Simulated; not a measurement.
**Si: the effect of functional**

Si:

```xyz
4
Lattice="3.7795 0.0000 0.0000 -1.8898 3.2732 0.0000 0.0000 0.0000 6.2470" Properties=species:S:1:pos:R:3 pbc="T T T"
Si    1.8898    1.0911    5.8534
Si    0.0000    2.1821    2.7299
Si    1.8898    1.0911    3.5171
Si    0.0000    2.1821    0.3936
```

This isn't the form of Si at room conditions, which is diamond.

The cell isn't the ideal one: volume scaled by 0.96.

Alike in all runs:

| Item | Value |
| --- | --- |
| Program | unnamed code |
| Task | single point |
| Potentials or basis | all-electron LAPW, scalar-relativistic |
| Basis error allowed | 0.002 eV/atom |
| k mesh | 8 × 8 × 4 |
| Occupations | fermi-dirac, width 0.05 eV |
| Spin | no spin polarisation |

Question: One run gave: gap on the mesh 0.51 eV; pressure 4.5 GPa. Which functional did it use?
A. LDA
B. r2SCAN
C. PBEsol

Answer: B.

| functional | cutoff | gap on the mesh (eV) | pressure (GPa) |
| --- | --- | --- | --- |
| LDA | 206 eV (chosen from the basis error) | 0.23 | 1.8 |
| PBEsol | 205 eV (chosen from the basis error) | 0.22 | 3.6 |
| r2SCAN | 205 eV (chosen from the basis error) | 0.51 | 4.5 |

A k mesh can miss the band edges.

Wall time of the runs with 4 atoms in the input: LDA single point, 1.6 s; PBEsol single point, 1.7 s; r2SCAN single point, 1.9 s. They ran on 2 threads of AMD EPYC 9R45 (Zen 5). The times give a sense of scale, and aren't a controlled comparison. The hosts were shared, so the times are rough. The program was a development build.
